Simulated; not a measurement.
# Relaxation of ThMg2, part 2 of 2

Wanted: the geometry at rest of ThMg2 (a database entry, slightly rescaled), relaxing cell and atoms, and its electronic structure there.

DFT, PBE, spin-orbit coupling, plane waves, PAW. Relaxing cell and atoms.

## 3. More of the same log

Output, continued:

```text
SCF iter   5: F=-34309.339207 eV  HF=-34309.339207 eV  |F-HF|=1.46e-11  |Δ(HF+E_count)|=  5.09e-11  Δρ=9.86e-8  dr2=2.59e-11  dr2_m=0.00e0 (ungated)  ethr=1.00e-12  |M|=0.00e0 ∫|m|=0.00e0 μB  |m|>n=0.0e0 m-floor=0.0e0 τ_xc=0.0e0  ⟨swp⟩=9.8  Hψ=3074  notcnv=0
SCF 3 converged in 5 iterations: F = -34309.339207 eV  dr2 = 2.59e-11
relax step   3: F+E_penalty+E_count = -34309.33920655 eV  Δ(F+E_penalty+E_count) = -6.304e-6 eV  max|allowed force component| = 3.654e-16 eV/Å  Δτ_max = 0.0000 Å  P = -0.018 GPa  Ω = 156.908 Å³  stress off target by 1.78e-2 GPa  SCF on the basis re-selected at this cell (its energy is not comparable with the rows above)  (5 SCF iters)
basis re-selected at this cell: Δ(F+E_penalty+E_count) = -6.304e-6 eV, ΔP = +0.000 GPa vs the last step (what re-selecting the basis moved, of the pressure what is left beyond the Pulay correction that the steps carried, after the strain that the cell walked since its last selection, with what the two solves' SCF thresholds leave and, on support functions, any second-order correction that the steps lacked; it is no measure of the basis error at this ecutwfc). This SCF's stress stands 1.78e-2 GPa from its target on what of the cell is left free (relax.cell.stress_tol is 5.00e-2 GPa) and its largest allowed force component is 3.65e-16 eV/Å (relax.f_tol is 3.00e-2 eV/Å): within both
SCF converged after 5 iterations
Magnetization: |M| = 0.0000 μB,  M = (+0.0000, +0.0000, +0.0000) μB
Absolute magnetization: 0.0000 μB (∫|m|)
  site 0: m = (+0.0000, +0.0000, +0.0000) μB, |m| = 0.0000 μB  (R = 1.46 Å)
  site 1: m = (+0.0000, +0.0000, +0.0000) μB, |m| = 0.0000 μB  (R = 1.46 Å)
  site 2: m = (+0.0000, +0.0000, +0.0000) μB, |m| = 0.0000 μB  (R = 1.25 Å)
  site 3: m = (+0.0000, +0.0000, +0.0000) μB, |m| = 0.0000 μB  (R = 1.25 Å)
  site 4: m = (+0.0000, +0.0000, +0.0000) μB, |m| = 0.0000 μB  (R = 1.25 Å)
  site 5: m = (+0.0000, +0.0000, +0.0000) μB, |m| = 0.0000 μB  (R = 1.25 Å)
Free energy (F): -34309.339207 eV
Harris-Foulkes:  -34309.339207 eV  (|F-HF|=1.46e-11)
Internal energy: -34309.134660 eV  (E = F + TS)
E sigma→0 (E₀):  -34309.236933 eV
Entropy (-TS):   -0.204546 eV (-34.091 meV/atom)
Fermi energy:    9.597876 eV
--- Per-component energies (eV) ---
  E_band       = -1406.579477
  E_kinetic    = 748.961865
  E_local      = -7201.699669  (includes V_loc(G=0)·N_el)
  E_nonlocal   = 689.394304
  E_hartree    = 2528.808917
  E_xc         = -892.746371
  E_vxc        = -500.846062  (∫ρ·V_xc dr)
  E_paw        = -25400.900556  (= ΣΔE_a)
  E_vpaw       = -200.007803  (= ΣTr[D̂ρ^β])
  E_aug_tail   = -0.000011  (compensation charges beyond the density's cutoff)
  E_ewald      = -4780.953139
  E_smearing   = -0.204546  (= −TS)
  E_closure    = 0.000000  (closes the sum)
  Σ components = -34309.339207   (vs F -34309.339207, Δ=0.00e0)
--- Forces (eV/Å), atoms counted from 1 ---
  atom   1  Th     0.00000000    -0.00000000    -0.00000000
  atom   2  Th    -0.00000000     0.00000000     0.00000000
  atom   3  Mg    -0.00000000     0.00000000    -0.00000000
  atom   4  Mg     0.00000000     0.00000000    -0.00000000
  atom   5  Mg    -0.00000000     0.00000000    -0.00000000
  atom   6  Mg     0.00000000    -0.00000000    -0.00000000
  max |Σ_I F_I| component: 5.55e-17 eV/Å
--- Stress (GPa, compression-positive) ---
       -0.017766       0.000000      -0.000000
        0.000000      -0.017766       0.000000
       -0.000000       0.000000      -0.017766
  P = ⅓ Tr σ = -0.0178 GPa (-0.178 kbar)
--- Band table (eV; the first three rows and the last of 16) ---
  k-point 0: bands = ["-65.6871", "-65.6871", "-65.6829", "-65.6829", "-65.6829", "-65.6829", "-65.6829", "-65.6829", "-32.6400", "-32.6400", "-32.6352", "-32.6352", "-32.6352", "-32.6352", "-32.6181", "-32.6181", "-32.3690", "-32.3690", "-32.3629", "-32.3629", "-32.3485", "-32.3485", "-32.3485", "-32.3485", "-32.3290", "-32.3290", "-32.3290", "-32.3290", "-32.3228", "-32.3228", "-32.3228", "-32.3228", "-30.1197", "-30.1197", "-30.0248", "-30.0248", "-13.9111", "-13.9111", "-13.6722", "-13.6722", "-6.4818", "-6.4818", "-6.4818", "-6.4818", "-5.9190", "-5.9190", "-5.9190", "-5.9190", "3.4256", "3.4256", "8.1405", "8.1405", "8.1405", "8.1405", "8.3706", "8.3706", "8.4467", "8.4467", "8.4467", "8.4467", "8.5398", "8.5398", "8.5555", "8.5555", "9.0609", "9.0609", "9.0609", "9.0609", "10.1661", "10.1661", "11.0136", "11.0136", "11.0541", "11.0541", "11.0541", "11.0541", "11.0782", "11.0782"]
  k-point 1: bands = ["-65.6869", "-65.6869", "-65.6831", "-65.6831", "-65.6829", "-65.6829", "-65.6829", "-65.6829", "-32.6394", "-32.6394", "-32.6351", "-32.6351", "-32.6346", "-32.6346", "-32.6189", "-32.6189", "-32.3683", "-32.3683", "-32.3623", "-32.3623", "-32.3492", "-32.3492", "-32.3478", "-32.3478", "-32.3300", "-32.3300", "-32.3290", "-32.3290", "-32.3236", "-32.3236", "-32.3229", "-32.3229", "-30.1149", "-30.1149", "-30.0295", "-30.0295", "-13.9002", "-13.9002", "-13.6851", "-13.6851", "-6.5023", "-6.5023", "-6.4486", "-6.4486", "-5.9581", "-5.9581", "-5.8965", "-5.8965", "3.6643", "3.6643", "7.4405", "7.4405", "7.7870", "7.7870", "7.8082", "7.8082", "8.2632", "8.2632", "8.7103", "8.7103", "8.9721", "8.9721", "8.9808", "8.9808", "9.1030", "9.1030", "9.5756", "9.5756", "10.6144", "10.6144", "10.8635", "10.8635", "10.9012", "10.9012", "11.0378", "11.0378", "11.0721", "11.0721"]
  k-point 2: bands = ["-65.6864", "-65.6864", "-65.6836", "-65.6836", "-65.6829", "-65.6829", "-65.6829", "-65.6829", "-32.6384", "-32.6384", "-32.6351", "-32.6351", "-32.6329", "-32.6329", "-32.6211", "-32.6211", "-32.3672", "-32.3672", "-32.3598", "-32.3598", "-32.3514", "-32.3514", "-32.3461", "-32.3461", "-32.3320", "-32.3320", "-32.3290", "-32.3290", "-32.3254", "-32.3254", "-32.3230", "-32.3230", "-30.1035", "-30.1035", "-30.0410", "-30.0410", "-13.8732", "-13.8732", "-13.7160", "-13.7160", "-6.5391", "-6.5391", "-6.3639", "-6.3639", "-6.0535", "-6.0535", "-5.8556", "-5.8556", "4.3120", "4.3120", "6.3005", "6.3005", "7.5616", "7.5616", "7.5713", "7.5713", "8.0434", "8.0434", "8.7969", "8.7969", "8.9660", "8.9660", "9.4890", "9.4890", "9.8188", "9.8188", "9.8584", "9.8584", "10.7192", "10.7192", "10.7865", "10.7865", "10.9583", "10.9583", "11.0078", "11.0078", "11.1146", "11.1146"]
  k-point 15: bands = ["-65.6850", "-65.6850", "-65.6850", "-65.6850", "-65.6829", "-65.6829", "-65.6829", "-65.6829", "-32.6368", "-32.6368", "-32.6357", "-32.6357", "-32.6274", "-32.6274", "-32.6266", "-32.6266", "-32.3646", "-32.3646", "-32.3584", "-32.3584", "-32.3524", "-32.3524", "-32.3455", "-32.3455", "-32.3335", "-32.3335", "-32.3295", "-32.3295", "-32.3269", "-32.3269", "-32.3240", "-32.3240", "-30.0722", "-30.0722", "-30.0722", "-30.0722", "-13.7987", "-13.7987", "-13.7950", "-13.7950", "-6.5504", "-6.5504", "-6.3001", "-6.3001", "-6.1138", "-6.1138", "-5.8542", "-5.8542", "5.4849", "5.4849", "5.5911", "5.5911", "7.0009", "7.0009", "7.2502", "7.2502", "8.4076", "8.4076", "8.4399", "8.4399", "9.6843", "9.6843", "9.6973", "9.6973", "9.8957", "9.8957", "9.9923", "9.9923", "10.4083", "10.4083", "10.4377", "10.4377", "10.7499", "10.7499", "10.7528", "10.7528", "11.1203", "11.1203"]
--- Relaxed structure (2 steps of the walk, 2 accepted, 1 SCFs on fresh bases) ---
  F+E_penalty+E_count = -34309.33920655 eV   max|allowed force component| = 3.654e-16 eV/Å   (the final SCF, on the basis selected at the relaxed cell)
  cell:  # Å, volume = 156.9084 Å³
    - [3.1846075205597433e-35, 4.280936179655665, 4.280936179655665]
    - [4.280936179655665, 3.184607520559744e-36, 4.280936179655665]
    - [4.280936179655665, 4.280936179655665, -2.0699948883638337e-35]
  atoms:
    - { symbol: Th, position: [7.508634873701415e-35, -7.180367185514092e-35, -7.54478339888871e-35] }
    - { symbol: Th, position: [0.25, 0.25, 0.25] }
    - { symbol: Mg, position: [0.625, 0.625, 0.625] }
    - { symbol: Mg, position: [0.125, 0.625, 0.625] }
    - { symbol: Mg, position: [0.625, 0.625, 0.125] }
    - { symbol: Mg, position: [0.625, 0.125, 0.625] }
--- Löwdin populations: 6 sites ---
  site symbol       q [e]
     0     Th     13.1715
     1     Th     13.1715
     2     Mg      9.0703
     3     Mg      9.0703
     4     Mg      9.0703
     5     Mg      9.0703
  spilling = 0.021497 (of n_electrons = 64.000000)
--- Bader charges: 6 sites ---
  site symbol  charge [e]  shift [e]  m_x [muB]  m_y [muB]  m_z [muB]
     0     Th     -0.3059     0.0000     0.0000     0.0000     0.0000
     1     Th     -0.3059     0.0000     0.0000     0.0000     0.0000
     2     Mg      0.1530     0.0000     0.0000     0.0000     0.0000
     3     Mg      0.1530     0.0000     0.0000     0.0000     0.0000
     4     Mg      0.1530     0.0000     0.0000     0.0000     0.0000
     5     Mg      0.1529     0.0000     0.0000     0.0000     0.0000
  estimated error of the sums over rays = 6.8e-4 e
```

Run time: 87 s. Hardware: 2 threads of Arm Neoverse V2, shared host; peak memory 0.98 GiB.

Relaxation path:

| step | energy from step 1 (eV/cell) | largest force component (eV/Å) | pressure (GPa) | volume (Å³) |
| --- | --- | --- | --- | --- |
| 1 | 0.0000 | 0.0000 | 0.09 | 156.58 |
| 2 | -0.0001 | 0.0000 | -0.02 | 156.91 |
| 3 | -0.0001 | 0.0000 | -0.02 | 156.91 |

Step 1 is the start. Step 3 repeats the geometry before on a plane-wave basis chosen anew for that cell, so the energy can jump there without any move; the table keeps such jumps.

| input's cell | before | after | change |
| --- | --- | --- | --- |
| a (Å) | 6.050 | 6.054 | +0.1 % |
| b (Å) | 6.050 | 6.054 | +0.1 % |
| c (Å) | 6.050 | 6.054 | +0.1 % |
| volume (Å³/atom) | 26.10 | 26.15 | +0.2 % |

## 4. Total and projected density of states

States per cell by energy window, from dos.tsv and pdos.tsv (Gaussian smearing of 0.1 eV; eV from the Fermi level):

```csv
from,to,total,Mg s,Th s,Th d,Th f
-7.0,-6.0,0.02,0.01,0.01,0.00,0.00
-6.0,-5.0,0.56,0.34,0.19,0.01,0.00
-5.0,-4.0,1.54,1.04,0.21,0.21,0.00
-4.0,-3.0,1.73,0.94,0.21,0.49,0.02
-3.0,-2.0,2.63,0.72,0.69,1.05,0.03
-2.0,-1.0,3.64,0.72,0.57,1.91,0.12
-1.0,0.0,5.76,0.37,0.25,3.74,0.48
0.0,1.0,6.24,0.41,0.11,3.12,1.52
```

The bands computed are complete only to about 1.4 eV above the Fermi level.

## 5. Atomic charges

Gathered by element (positive charge: electrons given up): Löwdin charges also hold the electrons that the projection spills.

```csv
element,atoms,Bader charge (e),Bader volume (Å³),Löwdin charge (e)
Th,2,-0.31,41.1,-1.17
Mg,4,+0.15,18.7,+0.93
```

The Löwdin projection spills 2.1 % of the electrons and depends on the orbitals chosen; where it disagrees with Bader's partition, neither is an observable.

## 6. Maps of the fields

Maps in the plane spanned by a and c at height 0.625 along b (axes of the input's cell), one cell: a runs left to right (18 points from zero), c bottom to top (18 points), 60° apart. Inside the augmentation spheres the fields are the smooth ones.

Valence density. Ten steps from '0' (0.11 e/Å³) to '9' (27.00 e/Å³), finer at the low end (step k begins (100^(k/10) - 1)/99 of the way up):
```
000000000000000000
000000000000000000
000000000000000000
000000000000000000
255100000255100000
289710000289710000
069950000069950000
016850000016850000
000220000000220000
000000000000000000
000000000000000000
000000000000000000
000000000000000000
000000000255100000
000000000289710000
000000000069950000
000000000016850000
000000000000220000
```

ELF less spin currents. Ten even steps from '0' (0.05) to '9' (0.62):
```
976555689982000399
888777788898644799
114888873124777873
000179950000068740
366107950366106740
353611870353610760
062360482062360482
026560176026560298
700330168500330189
972000378862000389
888756787678755788
667899973114899876
444679960000179875
333457950366107875
322246870353611875
422234782062360486
532234687026560187
754334689700330189
```

Atoms within 0.2 Å of the plane, in fractions of a and c: Mg at (0.62, 0.62), Mg at (0.12, 0.62), Mg at (0.62, 0.12).

Scans along the contacts give these minima of the density:

```
contact  length (Å)  minimum at (fraction)  density (e/Å³)  ELF less spin currents
Mg3–Mg4       3.027                   0.53           0.112                    0.53
```

## 7. Results

What follows sums up all 2 parts.

| quantity | value |
| --- | --- |
| moves | 1 |
| energy gained | 0.0 meV/atom |
| largest move | 0.00 Å |
| space group (0.01 Å), before / after | Fd-3m / Fd-3m |
| cell | a = 6.054 Å, b = 6.054 Å, c = 6.054 Å, α = 60.00°, β = 60.00°, γ = 60.00° |
| volume | 26.15 Å³/atom (+0.2 %) |
| pressure at the end | -0.02 GPa |
| formation energy (elements from separate runs) | 0.01 eV/atom |
| character | metal |
| density of states, mean within 0.25 eV of the Fermi level | 5.7 per eV per cell |
| Bader charges | Th -0.31, Mg +0.15 e |
| moments | none |

What this shows: The volume grew by 0.2 %, and the atoms end where they began within the cell. With 48 symmetry operations imposed, the end may be a saddle point towards distortions that break them. It is a metal; within 0.25 eV of the Fermi level the density of states averages 5.7 per eV per cell, mostly Th d (60 %). The spin density vanishes in this state. No starting moment was given, so this is set by the input, not found. Set against separate runs on the elements (Th fcc, Mg hcp), it forms at 0.01 eV per atom, too near zero to call.
